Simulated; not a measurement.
**CaCrO4 — field gradients at the nuclei**

The cell is a COD entry, its atoms then relaxed with PBE in this cell.

Space group I4_1/amd:1 (No. 141); a = 7.2500, c = 6.3400 Å.

```
site  Wyckoff  site symmetry       x       y       z
  Ca       4a           -4m2  0.0000  0.0000  0.0000
  Cr       4b           -4m2  0.0000  0.0000  0.5000
   O      16h            .m.  0.0000  0.1806  0.3410
```

One atom of each set is listed; the run and its k-mesh use a cell of 12 atoms with edges of 6.03, 6.03, 6.03 Å.

The numbers come from a DFT calculation (PBE, plane waves and PAW, scalar-relativistic, 420 eV cutoff, Γ-centred 4×4×4 k-points, Fermi–Dirac smearing 0.02 eV).

C_Q = eQV_zz/h, which is 24.18 MHz for Q = 1 b and V_zz = 10²¹ V/m²; η = (V_xx − V_yy)/V_zz. ν_Q = 3|C_Q|/[2I(2I − 1)].

43Ca: I = 7/2, Q = -40.80 mb; ⁵³Cr: I = 3/2, Q = -150.0 mb; 17O: I = 5/2, Q = -25.58 mb. Q values from Pyykkö, Mol. Phys. 116, 1328 (2018).

(1) What field gradients does the calculation give at each kind of site?

## Answers

(1) 

| site | atoms | first shell | C_Q (MHz) | η | ν_Q (MHz) |
| --- | --- | --- | --- | --- | --- |
| Ca | 2 | 8 O at 2.39–2.53 Å | -1.22 | 0.00 | 0.087 |
| Cr | 2 | 4 O at 1.65 Å | 4.89 | 0.00 | 2.44 |
| O | 8 | 1 Cr at 1.65 Å; also 2 Ca at 2.39–2.53 Å | -2.04 | 0.22 | 0.305 |

An axis of threefold or higher order runs through Ca and Cr, so V_zz lies along it and η is zero. At O V_zz points along its bond to Cr (within 7°).

The database entry as given showed forces above 3 eV/Å or a pressure above 30 GPa, though relaxing it moves no atom far.

Cost: the run behind this (12 atoms in its input) took 34 s (wall time) on one thread of Arm Neoverse V2. Command: `dft run input.yaml --threads 1 --pin off --max-ram 2560MiB --backend cpu --events-out ev --progress --plain --runs-dir out`. The host was shared with other jobs. The program was a development build.
